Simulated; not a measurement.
Crystal: NiO2.

```
Ni O
1.0
     1.40213    0.80952    6.97429
    -1.40213    0.80952    6.97429
     0.00000   -1.61904    6.97429
Ni O
1 2
Direct
  0.00000 0.00000 0.00000
  0.37879 0.37879 0.37879
  0.62121 0.62121 0.62121
```

The cell comes from a database or a generator and needn't be the stable form of this composition.

* Program: an electronic-structure code
* Task: single point
* Functional: PBEsol
* Potentials or basis: all-electron LAPW, scalar-relativistic
* Cutoff: 474 eV (chosen from the basis error)
* Basis error allowed: 0.001 eV/atom
* k mesh: 11 × 11 × 11
* Occupations: fermi-dirac, width 0.05 eV
* Spin: collinear spin, ferromagnetic start
* Starting moments: [1.0, 0.0, 0.0] μB

On this cell: pressure -3.8 GPa; largest force 0.504 eV/Å; net moment 0.00 μB per cell; band gap on the k mesh 1.26 eV, indirect (least direct gap 1.52 eV).

The same run follows on a disturbed copy (atoms moved at random, drawn with an rms of 0.05 Å):

```
Ni O
1.0
     1.40213    0.80952    6.97429
    -1.40213    0.80952    6.97429
     0.00000   -1.61904    6.97429
Ni O
1 2
Direct
  0.99275 0.01560 0.99913
  0.39311 0.37454 0.36682
  0.61628 0.61264 0.62992
```

What changes?

The energy moves by +45.9 meV/atom; pressure -3.8 GPa; largest force 2.602 eV/Å; net moment 0.00 μB per cell; band gap on the k mesh 1.12 eV, indirect (least direct gap 1.33 eV).

Forces in eV/Å, atoms in the order of the input:
```
Ni   1.191  0.011 -2.314
O   -0.855 -0.344  0.604
O   -0.336  0.333  1.710
```

Stress tensor (GPa, compression positive):
```
-2.90  0.80 -1.38
 0.80 -4.40 -2.19
-1.38 -2.19 -4.20
```

Caveats: an odd mesh through Γ misses points on the zone boundary, where band edges often lie; the starting moments weren't kept.

Of two timed runs behind this (PBEsol single point; inputs of 3 atoms), the shorter needed 50 s of wall time and the longer 8 min, on 4 threads of Intel Xeon Platinum 8488C (Sapphire Rapids). Launch command: `dft run input.yaml --threads 4 --pin off --max-ram 12288MiB --backend cpu --events-out ev --progress --plain --runs-dir out`. The hosts were shared with other jobs. The program was a development build.
